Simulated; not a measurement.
MgCd2 (R32): electronic heat capacity and spin susceptibility from the density of states

All numbers below come from an electronic-structure code, DFT r2SCAN, scalar-relativistic, plane waves, PAW.

Cutoff 500 eV; k points 9×9×9 on the computed 6-atom cell (Γ-centred); Gaussian smearing, width 0.10 eV; no spin polarisation.

Relaxed cell: R32, a = 5.411 Å, b = 5.411 Å, c = 15.088 Å, α = 90.00°, β = 90.00°, γ = 120.00°, 6 atoms in the primitive cell. Whether it is the stable form of this composition wasn't checked.

The density of states at the Fermi level is 1.758 states/eV in the cell of 6 atoms (2 formula units; both spins, tetrahedra on a 14×14×14 mesh).

**Question.** What Sommerfeld coefficient and Pauli susceptibility does this give?

**Answer.** Per formula unit N(E_F) = 0.879 states/eV. γ = (π²/3) k_B² N(E_F) N_A = 2.357 mJ/(mol K²) per state/eV, so γ = 2.1 mJ/(mol K²), a mole of formula units. χ_P = μ_B² N(E_F) N_A = 3.23×10⁻⁵ emu/mol per state/eV gives 2.8×10⁻⁵ emu/mol. This is the bare band result: a measured γ of the same phase is as a rule larger by a factor 1 + λ from phonons and spin fluctuations, the spin part of χ is larger by the Stoner factor, and a measured χ also holds orbital and core terms. N(E_F) at one energy is sensitive to the mesh where the density of states has sharp peaks.

Cost: 1 run of about 10 core-minutes, on Arm Neoverse V2 (shared hosts).